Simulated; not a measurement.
YGa$_{2}$, DFT, LDA, all-electron LAPW, scalar-relativistic, run on 1 thread of Arm Neoverse V2 on a shared host.

The geometry is COD entry 1523309, unchecked; take it as a test cell. The listed cell was then made from it by scaling, straining or moving an atom.

Command: `dft run input.yaml --threads 1 --pin off --max-ram 4096MiB --backend cpu --events-out ev --progress --plain --runs-dir out`

```yaml
crystal:
  lattice:
    - [4.1250358417, 0.0, 0.0]
    - [-2.0625179208, 3.5723858305, 0.0]
    - [0.0, 0.0, 4.028058079]
  atoms:
    - { symbol: "Y", position: [0.0, 0.0, 0.0] }
    - { symbol: Ga, position: [0.3333333333, 0.6666666667, 0.5] }
    - { symbol: Ga, position: [0.6666666667, 0.3333333333, 0.5] }
kpoints:
  mp_grid: { grid: [11, 11, 10] }
  band_path:
    path:
      - [0.0, 0.0, 0.0]
      - [0.5, 0.0, 0.0]
      - [0.3333333333, 0.3333333333, 0.0]
      - [0.0, 0.0, 0.0]
      - [0.0, 0.0, 0.5]
      - [0.5, 0.0, 0.5]
      - [0.3333333333, 0.3333333333, 0.5]
      - [0.0, 0.0, 0.5]
      - [0.5, 0.0, 0.5]
    npoints: 5
scf:
  occupations: { method: fermi_dirac, width: 0.03 }
hamiltonian:
  xc: lda
  pseudopotentials: { kind: all_electron, lapw: { basis_error: 0.001 } }
output:
  forces: true
  stress: true
  eigenvalues: true
```

Question: How large is the problem that the program sets up?

Answer: 96 irreducible k-points, 877 plane waves at Γ, 43 bands.

Question: Estimate the wall time and the peak memory.

Answer: 86 s of wall time for 10 SCF iterations, with a peak of 0.75 GiB. Times on shared machines scatter by tens of per cent.
